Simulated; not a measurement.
A crystal relaxed with r2SCAN has space group P-3m1 (No. 164) and a = 4.347 Å, c = 7.116 Å.

```json
{"atom": "Ca", "site": "1a", "x": "0.0000", "y": "0.0000", "z": "0.0000"}
{"atom": "Mg", "site": "2d", "x": "0.3333", "y": "0.6667", "z": "0.6338"}
{"atom": "Xx", "site": "2d", "x": "0.3333", "y": "0.6667", "z": "0.2507"}
```

With r2SCAN the valence top lies at Γ and the conduction bottom at M, 1.67 eV higher; the smallest vertical gap, at Γ, is 2.34 eV. HSE06 gives an indirect gap of 1.91 eV, from Γ to M; the least direct gap is 2.42 eV at Γ. The PBE gap is indirect, 1.26 eV (Γ to M), below the direct gap of 1.66 eV at Γ. Meshes: r2SCAN 12×12×4, HSE06 6×6×2, PBE 12×12×4.

Q: Which element is Xx?
A. Sb
B. As
C. N
D. Bi

A: B. Xx is As: CaMg2As2 (started from an entry of an open crystallographic database). Ca has 6 As at 3.08 Å; Mg has 4 As at 2.64–2.73 Å; As has 4 Mg at 2.64–2.73 Å and 3 Ca at 3.08 Å.

No spin polarisation and no zero-point or thermal motion.

The runs are scalar-relativistic, without spin-orbit coupling.

The meshes of the hybrids are coarse, so their gaps aren't converged to the digits shown.

Cost: 7 timed runs behind this (inputs of 5 atoms) needed 8.1 to 38 s of wall time each (median 19 s), on 2 threads of AMD EPYC 7R13 (Zen 3), plus one NVIDIA H100 GPU for 2 of the runs. The hosts were shared, so the times are rough. The program was a development build.
